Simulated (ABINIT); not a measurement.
# SnSe (Fm-3m) in ABINIT: notebook

The runs below take SnSe through band structure, equation of state, with TB-mBJ, LDA.

All numbers are computed with ABINIT 10.8.3 (patched build); they aren't measurements. Logs are shortened: lines on timing, memory, paths and dates and some standing lists are left out, and cuts for length are marked. The log counts tension as positive stress, the text compression.

## Step 1: Starting point

The structure is cubic, space group Fm-3m (No. 225). Conventional cell: a = 6.020 Å, b = 6.020 Å, c = 6.020 Å, α = 90.00°, β = 90.00°, γ = 90.00°. Sn (site symmetry m-3m) is surrounded by 6 Se at 3.01 Å. Se (site symmetry m-3m) is surrounded by 6 Sn at 3.01 Å.

Measurements of this composition are mostly on another form, of space group No. 62.

## Step 2: Band structure, TB-mBJ

The input, run.abi:

```
ndtset 2

pp_dirpath "./"
pseudos "Sn.LDA_PW-JTH.xml, Se.LDA_PW-JTH.xml"

acell 8.044153707 8.044153707 8.044153707
rprim
     0.0000000000     0.7071067812     0.7071067812
     0.7071067812     0.0000000000     0.7071067812
     0.7071067812     0.7071067812     0.0000000000
ntypat 2
znucl 50 34
natom 2
typat 1 2
xred
     0.0000000000     0.0000000000     0.0000000000
     0.5000000000     0.5000000000     0.5000000000

ecut 26.0
pawecutdg 48.0

ixc -208012
usekden 1
pawxcdev 0

occopt 3
tsmear 0.05 eV

nstep 100
diemix 0.3
optforces 0
optstress 0

iomode 3
prtwf 0
prteig 0
prtebands 0
enunit 1
prtden1 1
prtkden1 1
prtvha1 1
prtvclmb1 1
prtpot1 1

kptopt1 1
ngkpt1 8 8 8
nshiftk1 1
shiftk1 0.0 0.0 0.0
nband1 14
tolvrs1 1.0e-7

iscf2 -2
getden2 1
getkden2 1
nband2 20
nbdbuf2 4
tolwfr2 1.0e-11
kptopt2 -9
ndivsm2 6
prteig2 1
kptbounds2
     0.0000000000     0.0000000000     0.0000000000
     0.5000000000     0.0000000000     0.5000000000
     0.5000000000     0.2500000000     0.7500000000
     0.3750000000     0.3750000000     0.7500000000
     0.0000000000     0.0000000000     0.0000000000
     0.5000000000     0.5000000000     0.5000000000
     0.6250000000     0.2500000000     0.6250000000
     0.5000000000     0.2500000000     0.7500000000
     0.5000000000     0.5000000000     0.5000000000
     0.3750000000     0.3750000000     0.7500000000
```

Potentials or basis: JTH PAW LDA v2.0.

Run with:

```
$ abinit run.abi > log 2>&1
```

run.abo:

```text
.Version 10.8.3 of ABINIT
 DATASET    1 : space group Fm -3 m (#225); Bravais cF (face-center cubic)
================================================================================
 Values of the parameters that define the memory need for DATASET  1.
     intxc =       0    ionmov =       0      iscf =       7    lmnmax =      18
     lnmax =       6     mgfft =      40  mpssoang =       3    mqgrid =    3001
     natom =       2  nloc_mem =       2    nspden =       1   nspinor =       1
    nsppol =       1      nsym =      48    n1xccc =       1    ntypat =       2
    occopt =       3   xclevel =       2
       mpw =        2351          nfft =       64000          nkpt =          29
 PAW method is used; the additional fine FFT grid is defined by:
   mgfftf=        54    nfftf =    157464
================================================================================
================================================================================

 DATASET    2 : space group Fm -3 m (#225); Bravais cF (face-center cubic)
================================================================================
 Values of the parameters that define the memory need for DATASET  2.
     intxc =       0    ionmov =       0      iscf =      -2    lmnmax =      18
     lnmax =       6     mgfft =      40  mpssoang =       3    mqgrid =    3001
     natom =       2  nloc_mem =       2    nspden =       1   nspinor =       1
    nsppol =       1      nsym =      48    n1xccc =       1    ntypat =       2
    occopt =       3   xclevel =       2
       mpw =        2353          nfft =       64000          nkpt =         103
 PAW method is used; the additional fine FFT grid is defined by:
   mgfftf=        54    nfftf =    157464
================================================================================
================================================================================

--------------------------------------------------------------------------------
------------- Echo of variables that govern the present computation ------------
--------------------------------------------------------------------------------
 -outvars: echo values of preprocessed input variables --------
            acell      8.0441537070E+00  8.0441537070E+00  8.0441537070E+00 Bohr
              amu      1.18710000E+02  7.89600000E+01
           diemix      3.00000000E-01
             ecut      2.60000000E+01 Hartree
           enunit           1
           getden1          0
           getden2          1
          getkden1          0
          getkden2          1
             iscf1          7
             iscf2         -2
                       outvar_i_n : Printing only first  50 k-points.
              ixc     -208012
           jdtset        1    2
                       outvar_i_n : Printing only first  50 k-points.
           kptopt1          1
           kptopt2         -9
         kptrlatt        8    0    0      0    8    0      0    0    8
          kptrlen1     6.43532297E+01
          kptrlen2     3.00000000E+01
            natom           2
            nband1         14
            nband2         20
           nbdbuf1          0
           nbdbuf2          4
           ndtset           2
           ndivsm1          0
           ndivsm2          6
            ngfft          40      40      40
          ngfftdg          54      54      54
             nkpt1         29
             nkpt2        103
            nstep         100
             nsym          48
           ntypat           2
           occopt           3
        optforces           0
        optstress           0
        pawecutdg      4.80000000E+01 Hartree
         pawxcdev           0
        prtebands           0
           prteig1          0
           prteig2          1
          prtkden           1
           prtpot1          1
           prtpot2          0
         prtvclmb1          1
         prtvclmb2          0
           prtvha1          1
           prtvha2          0
            prtwf           0
            rprim      0.0000000000E+00  7.0710678120E-01  7.0710678120E-01
[... 256 lines left out ...]
  4.77E-12  5.20E-12  1.69E-12  3.40E-12  6.25E-12  2.53E-12  5.78E-12  5.20E-12
  3.57E-12  3.29E-12  1.72E-11  7.70E-12
 -6.7410E-01 -6.7410E-01 -6.7388E-01 -6.7388E-01 -6.7388E-01 -3.7033E-01
 -3.4082E-02  5.5429E-02  5.5429E-02  5.5429E-02  3.1406E-01  3.1406E-01
  3.1406E-01  3.6470E-01  3.6470E-01  3.6470E-01  4.3843E-01  4.3843E-01
  4.8023E-01  5.0850E-01
 Non-SCF case, kpt    2 (  0.02941  0.00000  0.02941), residuals and eigenvalues=
  7.47E-12  9.90E-12  4.93E-12  6.41E-12  6.66E-12  5.48E-12  7.91E-12  4.03E-12
  7.10E-12  7.82E-12  8.62E-12  4.81E-12  8.44E-12  4.39E-12  3.16E-12  7.22E-12
[... 799 lines left out ...]
  6.32E-12  9.52E-12  7.32E-12  8.03E-12  9.84E-12  8.16E-12  5.33E-12  8.17E-12
  5.98E-07  1.55E-06  2.19E-05  4.64E-04
 -6.7475E-01 -6.7408E-01 -6.7385E-01 -6.7350E-01 -6.7342E-01 -3.2858E-01
 -1.1582E-01 -3.7498E-02  2.6222E-02  6.0455E-02  2.6438E-01  2.7198E-01
  3.4428E-01  3.6191E-01  5.0634E-01  5.1035E-01  5.9367E-01  6.2717E-01
  6.5973E-01  7.0305E-01
 Non-SCF case, kpt  103 (  0.37500  0.37500  0.75000), residuals and eigenvalues=
  4.25E-12  2.68E-12  2.55E-12  6.92E-12  4.53E-12  8.79E-12  8.72E-12  9.41E-12
  4.33E-12  6.05E-12  2.52E-12  2.66E-12  6.01E-12  3.34E-12  3.81E-12  7.30E-12
  4.16E-08  8.73E-07  8.51E-06  2.61E-05
 -6.7480E-01 -6.7405E-01 -6.7389E-01 -6.7348E-01 -6.7341E-01 -3.2804E-01
 -1.1098E-01 -4.2303E-02  2.2665E-02  5.3304E-02  2.7186E-01  2.8160E-01
  3.5077E-01  3.5145E-01  5.1477E-01  5.2120E-01  5.9663E-01  6.1436E-01
  6.6261E-01  6.9037E-01

Result for kinetic energy density :

--------------------------------------------------------------------------------
 Total kinetic energy density [Ha/Bohr^3]
)     Maximum=    8.7140E-01  at reduced coord.    0.0741    0.9259    0.9630
)     Minimum=    1.1914E-03  at reduced coord.    0.2593    0.2407    0.2407
   Integrated=    1.5199E+01
--------------------------------------------------------------------------------

--- !ResultsGS
iteration_state: {dtset: 2, }
comment   : Summary of ground state results
lattice_vectors:
- [  0.0000000,   5.6880756,   5.6880756, ]
- [  5.6880756,   0.0000000,   5.6880756, ]
- [  5.6880756,   5.6880756,   0.0000000, ]
lattice_lengths: [   8.04415,    8.04415,    8.04415, ]
lattice_angles: [ 60.000,  60.000,  60.000, ] # degrees, (23, 13, 12)
lattice_volume:   3.6806632E+02
convergence: {deltae:  0.000E+00, res2:  0.000E+00, residm:  9.988E-12, diffor:  0.000E+00, }
etotal    :  -6.40285181E+01
entropy   :   0.00000000E+00
fermie    :   1.62242223E-01
cartesian_stress_tensor: null
pressure_GPa: null
xred      :
- [  0.0000E+00,   0.0000E+00,   0.0000E+00, Sn]
- [  5.0000E-01,   5.0000E-01,   5.0000E-01, Se]
cartesian_forces: null
force_length_stats: {min: null, max: null, mean: null, }
...

 Integrated electronic density in atomic spheres:
 ------------------------------------------------
 Atom  Sphere_radius  Integrated_density
    1        2.51086         11.73387216
    2        2.21132          3.95932690

================================================================================

 ----iterations are completed or convergence reached----

 Mean square residual over all n,k,spin=   55.586E-13; max=  99.883E-13
 reduced coordinates (array xred) for    2 atoms
       0.000000000000      0.000000000000      0.000000000000
       0.500000000000      0.500000000000      0.500000000000

 cartesian coordinates (angstrom) at end:
    1      0.00000000000000     0.00000000000000     0.00000000000000
    2      3.00999999801685     3.00999999801685     3.00999999801685
 length scales=  8.044153707000  8.044153707000  8.044153707000 bohr
              =  4.256782819857  4.256782819857  4.256782819857 angstroms
 Eigenvalues (   eV  ) for nkpt= 103  k points:
 kpt#   1, nband= 20, wtk=  1.00000, kpt=  0.0000  0.0000  0.0000 (reduced coord)
 -18.34331  -18.34331  -18.33714  -18.33714  -18.33714  -10.07730   -0.92741    1.50829
   1.50829    1.50829    8.54599    8.54599    8.54599    9.92388    9.92388    9.92388
  11.93042   11.93042   13.06764   13.83709
 kpt#   2, nband= 20, wtk=  1.00000, kpt=  0.0294  0.0000  0.0294 (reduced coord)
 -18.34387  -18.34357  -18.33755  -18.33755  -18.33736  -10.06936   -0.98803    1.49425
   1.49425    1.59211    8.34300    8.52503    8.52503    9.86985    9.99653    9.99653
  11.94151   12.10489   13.14946   13.91386
 kpt#   3, nband= 20, wtk=  1.00000, kpt=  0.0588  0.0000  0.0588 (reduced coord)
 -18.34436  -18.34341  -18.33765  -18.33726  -18.33726  -10.04564   -1.14685    1.45308
   1.45308    1.81824    7.84765    8.47715    8.47715    9.72278   10.19848   10.19848
  11.97483   12.48475   13.37985   14.17647
 kpt#   4, nband= 20, wtk=  1.00000, kpt=  0.0882  0.0000  0.0882 (reduced coord)
 -18.34501  -18.34304  -18.33800  -18.33646  -18.33646  -10.00652   -1.35937    1.38710
   1.38710    2.13270    7.23281    8.42954    8.42954    9.51481   10.49965   10.49965
  12.03021   12.84678   13.72664   14.68346
 kpt#   5, nband= 20, wtk=  1.00000, kpt=  0.1176  0.0000  0.1176 (reduced coord)
[... 381 lines left out ...]
   0.95774    2.11694    6.58687    6.81783    8.76798   10.53492   13.28205   13.54237
  16.27542   17.32964   17.53271   19.25714
 kpt# 101, nband= 20, wtk=  1.00000, kpt=  0.4000  0.4000  0.7000 (reduced coord)
 -18.35951  -18.34342  -18.33537  -18.32766  -18.32530   -8.96764   -3.30527   -0.79431
   0.82809    1.86688    6.92015    7.11676    9.10994   10.17341   13.55907   13.62394
  16.22994   17.29340   17.69411   19.38410
 kpt# 102, nband= 20, wtk=  1.00000, kpt=  0.3875  0.3875  0.7250 (reduced coord)
 -18.36095  -18.34256  -18.33638  -18.32690  -18.32474   -8.94122   -3.15162   -1.02037
   0.71353    1.64507    7.19406    7.40095    9.36822    9.84811   13.77816   13.88737
  16.15457   17.06623   17.95214   19.13109
 kpt# 103, nband= 20, wtk=  1.00000, kpt=  0.3750  0.3750  0.7500 (reduced coord)
 -18.36224  -18.34185  -18.33746  -18.32625  -18.32434   -8.92645   -3.01984   -1.15113
   0.61674    1.45047    7.39755    7.66284    9.54501    9.56331   14.00774   14.18256
  16.23516   16.71748   18.03047   18.78589

== END DATASET(S) ==============================================================
================================================================================

 -outvars: echo values of variables after computation  --------
            acell      8.0441537070E+00  8.0441537070E+00  8.0441537070E+00 Bohr
           etotal1    -6.4028518134E+01
            fcart1     9.9999999999E+99  9.9999999999E+99  9.9999999999E+99
                       9.9999999999E+99  9.9999999999E+99  9.9999999999E+99
            rprim      0.0000000000E+00  7.0710678120E-01  7.0710678120E-01
                       7.0710678120E-01  0.0000000000E+00  7.0710678120E-01
                       7.0710678120E-01  7.0710678120E-01  0.0000000000E+00
           strten1     9.9999999999E+99  9.9999999999E+99  9.9999999999E+99
                       9.9999999999E+99  9.9999999999E+99  9.9999999999E+99
           xangst      0.0000000000E+00  0.0000000000E+00  0.0000000000E+00
                       3.0099999980E+00  3.0099999980E+00  3.0099999980E+00
             xred      0.0000000000E+00  0.0000000000E+00  0.0000000000E+00
                       5.0000000000E-01  5.0000000000E-01  5.0000000000E-01
 Calculation completed.
```

Wall time 7.6 min (1 thread of Intel Xeon 6975P-C (Granite Rapids), shared host); peak memory 0.21 GiB.

What came out:

* Band gap on the k mesh: 0.14 eV, direct
* Band gap along the path: 0.08 eV, indirect (least direct gap 0.14 eV)
* Valence electrons inside the program's atomic spheres: Sn 11.73; Se 3.96

Levels at the corners of the path, in eV from the valence-band top:
```csv
point,band 8,band 9,band 10,band 11,band 12,band 13
Γ,-2.83,-2.83,-2.83,4.20,4.20,4.20
X,-5.88,-4.18,-4.18,3.00,5.21,5.21
W,-5.16,-5.16,-1.41,1.32,4.63,4.63
K,-5.49,-3.73,-2.89,3.05,3.32,5.20
Γ,-2.83,-2.83,-2.83,4.20,4.20,4.20
L,-2.61,-2.61,0.00,0.14,1.00,1.00
U,-5.49,-3.73,-2.89,3.05,3.32,5.20
W,-5.16,-5.16,-1.41,1.32,4.63,4.63
L,-2.61,-2.61,0.00,0.14,1.00,1.00
K,-5.49,-3.73,-2.89,3.05,3.32,5.20
```

Caveat: the constant c of TB-mBJ comes from the pseudo density here, which moves gaps by up to 0.3 eV between sets of potentials; the PAW data sets were made with another functional, which shifts forces and pressure a little; spin-orbit coupling is left out, which moves the levels of the heavy elements.

## Step 3: Equation of state, LDA

The input, run.abi:

```
ndtset 7
getwfk -1
scalecart1 3*0.9795861087
scalecart2 3*0.9864848297
scalecart3 3*0.9932883884
scalecart4 3*1.0000000000
scalecart5 3*1.0066227096
scalecart6 3*1.0131594038
scalecart7 3*1.0196128224

pp_dirpath "./"
pseudos "Sn.LDA_PW-JTH.xml, Se.LDA_PW-JTH.xml"

acell 8.044153707 8.044153707 8.044153707
rprim
     0.0000000000     0.7071067812     0.7071067812
     0.7071067812     0.0000000000     0.7071067812
     0.7071067812     0.7071067812     0.0000000000
ntypat 2
znucl 50 34
natom 2
typat 1 2
xred
     0.0000000000     0.0000000000     0.0000000000
     0.5000000000     0.5000000000     0.5000000000

ecut 22.0
pawecutdg 44.0

kptopt 1
ngkpt 8 8 8
nshiftk 1
shiftk 0.0 0.0 0.0

ixc 7

nband 14
occopt 3
tsmear 0.05 eV

nstep 100
tolvrs 1.0e-9

iomode 3
prtwf 1
prtden 0
prteig 0
prtebands 0
enunit 1
```

Potentials or basis: JTH PAW LDA v2.0.

Run with:

```
$ abinit run.abi > log 2>&1
```

It took 86 s on 1 thread of Intel Xeon 6975P-C (Granite Rapids), shared host; peak memory 0.14 GiB.

It converged, with:

| Item | Value |
| --- | --- |
| Equilibrium volume | 25.58 Å³/atom (rough: see the caveat) |
| Bulk modulus | 62 GPa (rough) |

Energy against volume, from the lowest point:
| volume (Å³/atom) | energy (meV/atom) |
| --- | --- |
| 25.635 | 0.00 |
| 26.180 | 2.59 |
| 26.725 | 9.08 |
| 27.271 | 19.26 |
| 27.816 | 32.14 |
| 28.362 | 47.77 |
| 28.907 | 65.86 |

Caveat: pressures at fixed basis lie under the slope of the energies; the minimum lies near or beyond the end of the volumes run.
